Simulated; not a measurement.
# SbAs (R3m): a series of runs, part 2 of 2

### 7 Single point, PBEsol, 27.66 Å³/atom (volume scaled by 1.04)

input.yaml

```yaml
crystal:
  lattice:
    - [2.0594634279, 1.1890317645, 3.7655024652]
    - [-2.0594634279, 1.1890317645, 3.7655024652]
    - [0.0, -2.3780635289, 3.7655024652]
  atoms:
    - { symbol: Sb, position: [0.77090159, 0.77090159, 0.77090159] }
    - { symbol: As, position: [0.22910041, 0.22910041, 0.22910041] }
kpoints:
  mp_grid: { grid: [8, 8, 8] }
scf:
  occupations: { method: fermi_dirac, width: 0.05 }
hamiltonian:
  xc: pbesol
  pseudopotentials: { kind: all_electron, lapw: { basis_error: 0.0005 } }
output:
  forces: true
  stress: true
  eigenvalues: true
```

Launch:

```console
$ dft run input.yaml --threads 1 --pin off --max-ram 3072MiB --backend cpu --events-out ev --progress --plain --runs-dir out
```

It took 33 s on 1 thread of Arm Neoverse V1, shared host; peak memory 0.38 GiB.

It converged, with:

- Free energy: -237772.6094 eV
- Pressure: -3.8 GPa
- Largest force: 0.122 eV/Å
- Band gap on the k mesh: none (metal or under the smearing width)

### 8 Single point, PBEsol, 28.19 Å³/atom (volume scaled by 1.06)

Edit input.yaml of step 7 so:

```diff
@@ -2,5 +2,5 @@
   lattice:
-    - [2.0594634279, 1.1890317645, 3.7655024652]
-    - [-2.0594634279, 1.1890317645, 3.7655024652]
-    - [0.0, -2.3780635289, 3.7655024652]
+    - [2.072581383, 1.1966054194, 3.789487204]
+    - [-2.072581383, 1.1966054194, 3.789487204]
+    - [0.0, -2.3932108388, 3.789487204]
   atoms:
```

Launch:

```console
$ dft run input.yaml --threads 1 --pin off --max-ram 3072MiB --backend cpu --events-out ev --progress --plain --runs-dir out
```

Run time: 33 s. Hardware: 1 thread of Arm Neoverse V1, shared host; peak memory 0.38 GiB.

The run converged. Its results:

| Item | Value |
| --- | --- |
| Free energy | -237772.5810 eV |
| Pressure | -4.7 GPa |
| Largest force | 0.222 eV/Å |
| Band gap on the k mesh | none (metal or under the smearing width) |

### 9 Band structure, PBEsol

input.yaml

```yaml
crystal:
  lattice:
    - [2.0327141219, 1.1735880455, 3.7165943]
    - [-2.0327141219, 1.1735880455, 3.7165943]
    - [0.0, -2.3471760909, 3.7165943]
  atoms:
    - { symbol: Sb, position: [0.77090159, 0.77090159, 0.77090159] }
    - { symbol: As, position: [0.22910041, 0.22910041, 0.22910041] }
kpoints:
  mp_grid: { grid: [8, 8, 8] }
  band_path:
    path:
      - [0.0, 0.0, 0.0]
      - [0.5, 0.0, 0.0]
      - [0.5, 0.2331403558, -0.2331403558]
    npoints: 12
scf:
  occupations: { method: fermi_dirac, width: 0.05 }
hamiltonian:
  xc: pbesol
  pseudopotentials: { kind: all_electron, lapw: { basis_error: 0.001 } }
output:
  forces: true
  stress: true
  eigenvalues: true
```

Potentials or basis: all-electron LAPW, scalar-relativistic.

Launch:

```console
$ dft run input.yaml --threads 1 --pin off --max-ram 3072MiB --backend cpu --events-out ev --progress --plain --runs-dir out
```

The log of the run:

```text
Warning: RAYON_NUM_THREADS=1 ignored (pool sized by the plan → 1); use --threads N
LAPW: plane waves up to 8.118 Å⁻¹, error target 1.0e-3 eV per atom; small_component_spin mean_spin; As in spheres of 1.323 Å, 23 of its electrons in bands, Dirac shells []; Sb in spheres of 1.406 Å, 23 of its electrons in bands, Dirac shells [] (how accurate: hamiltonian.pseudopotentials.lapw.basis_error, Limitations)
Engine: dft, aarch64-unknown-linux-gnu
Pseudopotentials: kind: all_electron
Pseudopotential: Sb, LAPW, valence charge 23, lapw/all_electron/scalar/gaussian/Sb, Koelling and Harmon's equation, gaussian nucleus
Pseudopotential: As, LAPW, valence charge 23, lapw/all_electron/scalar/gaussian/As, Koelling and Harmon's equation, gaussian nucleus
Functional definition: PBEsol
  exchange = pbesol_x
  correlation = pbesol_c
Crystal: 2 atoms, lattice volume = 53.197 Å³
Basis set: ecut = 251.07633484860673 eV, 483 PW (Γ), exchange–correlation at level 2
Bands: 28, of which v1, the nominal top of the filled ones, is band 23 counted from 1 (22 counted from 0)
Symmetry: 6 space group operations
Space group: R3m (ITA 160), of the structure as read, at distance tolerance 3.8e-5 Å
k-points: 65 of 512 (time reversal used)
Non-local potential: Sb, projectors of the file, none
Non-local potential: As, projectors of the file, none
Initial density: superposition of atomic densities (chi_scale 0.1, normalization cell, long waves kept (reshape's long-wave potential 0.00 eV rms))
Initial wavefunctions: plane waves of lowest kinetic energy (no species holds an atomic orbital)
Functional: x = pbesol(κ = 0.804, μ = 0.12345679012345678), c = pbesol(β = 0.046)
iter 1 solved again at ethr=5.92e-4 eV; its pass at ethr=1.00e-1 eV (dr2=2.72e-1 eV) is discarded
SCF iter   1: F=—  HF=-237772.717075 eV  |F-HF|=—  |Δ(HF+E_count)|=         —  Δρ=1.86e-2  dr2=2.73e-1  ethr=5.92e-4  ⟨swp⟩=2.4  Hψ=11597  notcnv=0
preconditioner: auto → none  [insulator: Δε(μ)=0.179 eV  Ē_g=10.165 eV  σ=0.050 eV  W_gap=0.51  n_scr=14 (ndim 8)  ℏωp=16.1 eV  f_vac=0.023  D(μ)=0.18/eV (n_scr^D=0)  ε∞_Penn≈3.5]
SCF iter   2: F=—  HF=-237772.662055 eV  |F-HF|=—  |Δ(HF+E_count)|=   5.50e-2  Δρ=8.26e-3  dr2=4.32e-2  ethr=5.92e-4  ⟨swp⟩=2.0  Hψ=5581  notcnv=0
SCF iter   3: F=—  HF=-237772.647862 eV  |F-HF|=—  |Δ(HF+E_count)|=   1.42e-2  Δρ=4.40e-3  dr2=9.76e-3  ethr=9.40e-5  ⟨swp⟩=2.0  Hψ=5570  notcnv=0
iter 4 solved again at ethr=1.79e-6 eV; its pass at ethr=2.12e-5 eV (dr2=8.22e-4 eV) is discarded
SCF iter   4: F=—  HF=-237772.646669 eV  |F-HF|=—  |Δ(HF+E_count)|=         —  Δρ=1.37e-3  dr2=8.21e-4  ethr=1.79e-6  ⟨swp⟩=2.0  Hψ=8972  notcnv=0
the basis was enlarged: its passes take 159.6 KiB over the memory plan, 1 of 1 planned eigensolver slots
SCF iter   5: F=—  HF=-237772.646377 eV  |F-HF|=—  |Δ(HF+E_count)|=   2.92e-4  Δρ=2.32e-4  dr2=2.25e-5  ethr=1.79e-6  ⟨swp⟩=2.0  Hψ=5259  notcnv=0
SCF iter   6: F=—  HF=-237772.646375 eV  |F-HF|=—  |Δ(HF+E_count)|=   1.41e-6  Δρ=3.04e-5  dr2=3.26e-7  ethr=4.90e-8  ⟨swp⟩=2.0  Hψ=5259  notcnv=0
SCF iter   7: F=-237772.646375 eV  HF=-237772.646375 eV  |F-HF|=1.69e-8  |Δ(HF+E_count)|=   4.14e-7  Δρ=6.40e-6  dr2=1.76e-8  ethr=7.09e-10  ⟨swp⟩=2.3  Hψ=5282  notcnv=0
SCF 1 converged in 7 iterations: F = -237772.646375 eV  dr2 = 1.76e-8
NSCF: frozen V_eff on 25 k-points
SCF converged after 7 iterations
Free energy (F): -237772.646375 eV
Harris-Foulkes:  -237772.646375 eV  (|F-HF|=1.69e-8)
Internal energy: -237772.644640 eV  (E = F + TS)
E sigma→0 (E₀):  -237772.645508 eV
Entropy (-TS):   -0.001734 eV (-0.867 meV/atom)
Fermi energy:    11.608111 eV
--- Per-component energies (eV) ---
  E_band       = -2196.714520
  E_kinetic    = 248621.101318
  E_xc         = -6803.674591
  E_electrostatic = -479590.071367  (all electrons and nuclei)
  E_smearing   = -0.001734  (= −TS)
  E_closure    = 0.000000  (closes the sum)
  E_atoms      = -237762.989091  (free atoms, spherical and without spin; not in F)
  Σ components = -237772.646375   (vs F -237772.646375, Δ=0.00e0)
  Basis errors (estimates in eV, not in F): energy 4.2e-4 per atom: plane waves 3.8e-4 (2.1e-4 summed), levels above the bands 6.7e-54, relativity 2.6e-8, radial functions 3.9e-5, core shells 1.3e-8; eigenvalues (radial functions only) 1.1e-6; not estimated: angular momenta, meshes, grids; target (lapw.basis_error) 1.0e-3; muffin-tin radii As 1.323 Å, Sb 1.406 Å
--- Forces (eV/Å), atoms counted from 1 ---
  atom   1  Sb    -0.00000000    -0.00000000    -0.09930171
  atom   2  As     0.00000000     0.00000000     0.09928774
  max |Σ_I F_I| component: 1.40e-5 eV/Å
--- Stress (GPa, compression-positive) ---
       -1.470174      -0.000000       0.000000
       -0.000000      -1.470174      -0.000000
        0.000000      -0.000000      -2.197953
  P = ⅓ Tr σ = -1.7128 GPa (-17.128 kbar)
--- Band table (eV; the first three rows and the last of 65) ---
  k-point 0: bands = ["-173.6225", "-132.8535", "-117.1874", "-117.1874", "-117.1741", "-85.8879", "-85.8879", "-85.8621", "-24.4334", "-24.4334", "-24.4214", "-24.4214", "-24.4154", "-17.8059", "-17.8059", "-17.7776", "-17.7776", "-17.7707", "-2.0720", "5.9765", "9.2705", "9.7265", "9.7265", "13.3872", "14.3628", "14.3628", "17.5798", "17.5798"]
  k-point 1: bands = ["-173.6225", "-132.8535", "-117.1874", "-117.1874", "-117.1741", "-85.8879", "-85.8879", "-85.8621", "-24.4333", "-24.4332", "-24.4214", "-24.4214", "-24.4153", "-17.8063", "-17.8046", "-17.7780", "-17.7779", "-17.7699", "-1.8926", "5.3821", "9.3098", "9.6324", "9.7752", "13.4627", "13.9276", "14.0916", "16.7409", "17.2851"]
  k-point 2: bands = ["-173.6225", "-132.8535", "-117.1874", "-117.1874", "-117.1741", "-85.8880", "-85.8879", "-85.8621", "-24.4332", "-24.4328", "-24.4213", "-24.4213", "-24.4151", "-17.8072", "-17.8017", "-17.7791", "-17.7787", "-17.7677", "-1.3660", "4.0427", "9.1819", "9.4366", "10.1722", "12.7278", "13.2179", "13.4225", "16.9261", "17.5887"]
  k-point 64: bands = ["-173.6225", "-132.8535", "-117.1874", "-117.1874", "-117.1741", "-85.8879", "-85.8879", "-85.8621", "-24.4333", "-24.4333", "-24.4209", "-24.4209", "-24.4151", "-17.8072", "-17.8072", "-17.7757", "-17.7757", "-17.7691", "-0.8549", "2.3218", "10.0495", "10.0495", "10.8725", "12.2068", "12.2068", "13.0151", "18.6356", "21.0794"]
```

bands.tsv:

```text
# k_distance	band_0	band_1	band_2	band_3	band_4	band_5	band_6	band_7	band_8	band_9	band_10	band_11	band_12	band_13	band_14	band_15	band_16	band_17	band_18	band_19	band_20	band_21	band_22	band_23	band_24	band_25	band_26	band_27
# fermi_ev = 11.608111
[... 30 lines left out ...]
1.596324	-185.230631	-144.461640	-128.795556	-128.795556	-128.782185	-97.496076	-97.496070	-97.470167	-36.040906	-36.040535	-36.029458	-36.029160	-36.022715	-29.414306	-29.408071	-29.389325	-29.386282	-29.371951	-11.006936	-9.478947	-5.319163	-4.713265	-1.309857	0.857659	4.644004	4.742177	6.209928	6.373852
1.656378	-185.230631	-144.461640	-128.795556	-128.795556	-128.782185	-97.496076	-97.496068	-97.470167	-36.040979	-36.040532	-36.029456	-36.029142	-36.022729	-29.414813	-29.407947	-29.389242	-29.385977	-29.372058	-11.069224	-9.376153	-5.259487	-4.949202	-1.155941	0.905020	4.609784	4.683224	6.320423	6.560768
```

It took 38 s on 1 thread of Arm Neoverse V1, shared host; peak memory 0.36 GiB.

What came out:

```
Free energy             : -237772.6464 eV
Pressure                : -1.7 GPa
Largest force           : 0.099 eV/Å
Band gap along the path : none (metal or under the smearing width)
```

Forces in eV/Å, atoms in the order of the input:
```
Sb   0.000  0.000 -0.099
As   0.000  0.000  0.099
```

Levels at the corners of the path, in eV from the Fermi level:
```tsv
point	band 21	band 22	band 23	band 24	band 25	band 26
Γ	-2.34	-1.88	-1.88	1.78	2.75	2.75
L	-2.42	-2.39	-0.58	-0.29	0.35	1.00
B1	-5.26	-4.95	-1.16	0.90	4.61	4.68
```

Caveat: spin-orbit coupling is left out, which moves the levels of the heavy elements.

### 10 For comparison

An earlier run on the cell as given: functional PBEsol; potentials or basis all-electron LAPW, scalar-relativistic; cutoff 251 eV (chosen from the basis error); basis error allowed 0.001 eV/atom; k mesh 8 × 8 × 8; occupations fermi-dirac, width 0.05 eV; no spin polarisation.

- Pressure: -1.7 GPa
- Largest force: 0.099 eV/Å
- Band gap on the k mesh: none (metal or under the smearing width)
- Loewdin charges: Sb +0.27; As -0.20 e
